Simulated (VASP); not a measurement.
A run of VASP 6.6.1 is set up as follows.

Contents of INCAR:

```
PREC = Accurate
ENCUT = 520
EDIFF = 1E-8
ISMEAR = -1
SIGMA = 0.03
LREAL = False
LASPH = True
NELM = 100
ALGO = Fast
ISIF = 2
LWAVE = False
LCHARG = False
GGA = PS
LEFG = True
NBANDS = 16
```

KPOINTS

```
regular mesh
0
Gamma
  10 10 10
```

POSCAR

```
HgSe
1.0
    0.0000000000      2.9046120000      2.9046120000
    2.9046120000      0.0000000000      2.9046120000
    2.9046120000      2.9046120000      0.0000000000
Hg Se
1 1
Direct
    0.0000000000      0.0000000000      0.0000000000
    0.5000000000      0.5000000000      0.5000000000
```

Potentials or basis: VASP PAW PBE potentials, release 64 (Hg, Se).

The run is started by

```bash
$ cat potpaw_PBE.64/Hg/POTCAR potpaw_PBE.64/Se/POTCAR > POTCAR
$ mpirun -np 1 vasp_std > vasp.out
```

Problem. Predict the band gap on the k mesh.

Solution. None (metal or under the smearing width).

Problem. Predict the pressure.

Solution. -4.2 GPa.

Electric field gradients, principal values (V/Å²):
| atom | Vxx | Vyy | Vzz |
| --- | --- | --- | --- |
| 1 Hg | 0.000 | 0.000 | 0.000 |
| 2 Se | 0.000 | 0.000 | -0.001 |

Caveat: the PAW data sets were made with another functional, which shifts forces and pressure a little. The run has no spin-orbit coupling, so splittings on Hg are missing.

The VASP run behind this (2 atoms in its input) needed 15 s of wall time on one MPI rank of Intel Xeon 6975P-C (Granite Rapids). The host was shared, so the time is rough.
